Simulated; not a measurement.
# TaMoW: the effect of functional

The system is TaMoW.

```
CELL_PARAMETERS angstrom
0.00000 2.28605 6.74685
1.60195 0.00000 6.74685
1.60195 2.28605 0.00000
ATOMIC_POSITIONS crystal
W 0.33609 0.33609 0.66391
Ta 0.66631 0.66631 0.33369
Mo 0.99760 0.99760 0.00240
```

The cell comes from a database or a generator and needn't be the stable form of this composition.

Alike in all runs:

```yaml
Program: an electronic-structure code
Task: band structure
Potentials_or_basis: all-electron LAPW, scalar-relativistic
Cutoff: 257 eV (chosen from the basis error)
Basis_error_allowed: 0.002 eV/atom
k_mesh: 10 × 10 × 10
Occupations: fermi-dirac, width 0.05 eV
Spin: no spin polarisation
```

```csv
functional,pressure (GPa),largest force (eV/Å)
PBEsol,-6.0,0.03
LDA,-11.1,0.04
r2SCAN,?,?
```

What does the run with functional r2SCAN give?

Pressure -1.6 GPa; largest force 0.03 eV/Å.

Time and hardware: 3 timed runs behind this (inputs of 3 atoms) took 3.2 to 3.7 min of wall time each, on 2 threads of Arm Neoverse V1. The hosts were shared with other jobs. The program was a development build.
